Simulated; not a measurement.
Crystal: TiSe.

```
Se Ti
1.0
     4.17836    0.00000    0.00000
     0.00000    4.17836    0.00000
     0.00000    0.00000    5.98442
Se Ti
2 2
Direct
  0.00000 0.50000 0.76056
  0.50000 0.00000 0.23944
  0.00000 0.00000 0.00000
  0.50000 0.50000 0.00000
```

The cell comes from a database or a generator and needn't be the stable form of this composition.

A run of the program on this cell left the log below. Logs are shortened: lines on timing, memory, paths and dates and some standing lists are left out, and cuts for length are marked.

```text
[... 71 lines left out ...]
  k-point 0: bands = ["-199.8153", "-199.8153", "-199.8153", "-199.8153", "-143.4810", "-143.4810", "-143.4810", "-143.4810", "-137.6134", "-137.6134", "-137.6134", "-137.6134", "-137.6043", "-137.6043", "-137.6043", "-137.6043", "-48.7168", "-48.7168", "-48.6454", "-48.6454", "-40.4684", "-40.4684", "-40.4682", "-40.4682", "-40.4602", "-40.4602", "-40.4596", "-40.4596", "-39.5747", "-39.5747", "-39.5741", "-39.5741", "-39.5739", "-39.5739", "-39.5738", "-39.5738", "-39.5632", "-39.5632", "-39.5627", "-39.5627", "-25.6052", "-25.6052", "-25.5232", "-25.5232", "-24.9766", "-24.9766", "-24.9322", "-24.9322", "-24.8646", "-24.8646", "-24.6389", "-24.6389", "-5.8071", "-5.8071", "-5.1760", "-5.1760", "3.2055", "3.2055", "4.2302", "4.2302", "4.4560", "4.4560", "4.5101", "4.5101", "4.8088", "4.8088", "4.9978", "4.9978", "6.9326", "6.9326", "8.9512", "8.9512", "9.0424", "9.0424", "9.3008", "9.3008", "9.5802", "9.5802", "9.9803", "9.9803", "10.0006", "10.0006", "10.3977", "10.3977", "11.2665", "11.2665", "11.3775", "11.3775"]
  k-point 1: bands = ["-199.8153", "-199.8153", "-199.8153", "-199.8153", "-143.4810", "-143.4810", "-143.4810", "-143.4810", "-137.6134", "-137.6134", "-137.6134", "-137.6134", "-137.6043", "-137.6043", "-137.6043", "-137.6043", "-48.7168", "-48.7168", "-48.6454", "-48.6454", "-40.4683", "-40.4683", "-40.4682", "-40.4682", "-40.4602", "-40.4602", "-40.4596", "-40.4596", "-39.5747", "-39.5747", "-39.5741", "-39.5741", "-39.5739", "-39.5739", "-39.5738", "-39.5738", "-39.5632", "-39.5632", "-39.5627", "-39.5627", "-25.6052", "-25.6052", "-25.5232", "-25.5232", "-24.9766", "-24.9766", "-24.9322", "-24.9322", "-24.8646", "-24.8646", "-24.6389", "-24.6389", "-5.7490", "-5.7490", "-5.2414", "-5.2414", "3.3179", "3.3179", "4.0765", "4.0765", "4.3044", "4.3044", "4.4306", "4.4306", "4.9055", "4.9055", "5.0931", "5.0931", "6.9337", "6.9337", "8.8214", "8.8214", "9.0150", "9.0150", "9.3877", "9.3877", "10.0123", "10.0123", "10.0328", "10.0328", "10.3951", "10.3951", "10.4425", "10.4425", "11.1605", "11.1605", "11.2550", "11.2550"]
  k-point 2: bands = ["-199.8153", "-199.8153", "-199.8153", "-199.8153", "-143.4810", "-143.4810", "-143.4810", "-143.4810", "-137.6134", "-137.6134", "-137.6134", "-137.6134", "-137.6043", "-137.6043", "-137.6043", "-137.6043", "-48.7168", "-48.7168", "-48.6454", "-48.6454", "-40.4683", "-40.4683", "-40.4682", "-40.4682", "-40.4602", "-40.4602", "-40.4596", "-40.4596", "-39.5747", "-39.5747", "-39.5741", "-39.5741", "-39.5739", "-39.5739", "-39.5738", "-39.5738", "-39.5632", "-39.5632", "-39.5627", "-39.5627", "-25.6052", "-25.6052", "-25.5232", "-25.5232", "-24.9766", "-24.9766", "-24.9322", "-24.9322", "-24.8646", "-24.8646", "-24.6389", "-24.6389", "-5.6699", "-5.6699", "-5.3275", "-5.3275", "3.5775", "3.5775", "3.7432", "3.7432", "4.2121", "4.2121", "4.3693", "4.3693", "4.9807", "4.9807", "5.1704", "5.1704", "6.9349", "6.9349", "8.7353", "8.7353", "9.0830", "9.0830", "9.5759", "9.5759", "10.0519", "10.0519", "10.0727", "10.0727", "10.3918", "10.3918", "11.0413", "11.0413", "11.1292", "11.1292", "11.4449", "11.4449"]
  k-point 17: bands = ["-199.8153", "-199.8153", "-199.8153", "-199.8153", "-143.4810", "-143.4810", "-143.4810", "-143.4810", "-137.6134", "-137.6134", "-137.6134", "-137.6134", "-137.6043", "-137.6043", "-137.6043", "-137.6043", "-48.6840", "-48.6840", "-48.6771", "-48.6771", "-40.4679", "-40.4679", "-40.4679", "-40.4679", "-40.4600", "-40.4600", "-40.4599", "-40.4599", "-39.5742", "-39.5742", "-39.5741", "-39.5741", "-39.5735", "-39.5735", "-39.5734", "-39.5734", "-39.5631", "-39.5631", "-39.5630", "-39.5630", "-25.5779", "-25.5779", "-25.5678", "-25.5678", "-25.0130", "-25.0130", "-25.0013", "-25.0013", "-24.7258", "-24.7258", "-24.6996", "-24.6996", "-5.1792", "-5.1792", "-5.1481", "-5.1481", "3.2407", "3.2407", "3.4259", "3.4259", "4.3132", "4.3132", "4.4355", "4.4355", "5.0722", "5.0722", "5.1223", "5.1223", "7.5294", "7.5294", "7.6344", "7.6344", "8.0317", "8.0317", "8.0448", "8.0448", "9.3049", "9.3049", "9.5404", "9.5404", "9.6325", "9.6325", "9.7714", "9.7714", "11.0401", "11.0401", "11.1596", "11.1596"]
```

Q: Write the input and the command behind it.

A: Band structure with PBEsol, spin-orbit coupling, no magnetisation. The files as run (others can give the same):

input.yaml
```yaml
crystal:
  lattice:
    - [4.178357, 0.0, 0.0]
    - [0.0, 4.178357, 0.0]
    - [0.0, 0.0, 5.984423]
  atoms:
    - { symbol: Se, position: [0.0, 0.5, 0.760556] }
    - { symbol: Se, position: [0.5, 0.0, 0.239444] }
    - { symbol: Ti, position: [0.0, 0.0, 0.0] }
    - { symbol: Ti, position: [0.5, 0.5, 0.0] }
kpoints:
  mp_grid: { grid: [5, 5, 4] }
  band_path:
    path:
      - [0.0, 0.0, 0.0]
      - [0.0, 0.5, 0.0]
      - [0.5, 0.5, 0.0]
      - [0.0, 0.0, 0.0]
      - [0.0, 0.0, 0.5]
      - [0.0, 0.5, 0.5]
      - [0.5, 0.5, 0.5]
      - [0.0, 0.0, 0.5]
    npoints: 12
scf:
  occupations: { method: fermi_dirac, width: 0.05 }
hamiltonian:
  xc: pbesol
  pseudopotentials: { kind: all_electron, lapw: { basis_error: 0.002 } }
magnetization:
  noncollinear: true
  spin_orbit: true
output:
  forces: true
  stress: true
  eigenvalues: true
```

Potentials or basis: all-electron LAPW, relativistic spinors.
Command:
```bash
$ dft run input.yaml --threads 2 --pin off --max-ram 8192MiB --backend cpu --events-out ev --progress --plain --runs-dir out
```

Timing: the PBEsol band structure with spin-orbit coupling behind this (4 atoms in its input) took 2.5 min (wall time) on 2 threads of Arm Neoverse V2, with a peak memory of 0.75 GiB. The host was shared with other jobs. The program was a development build.
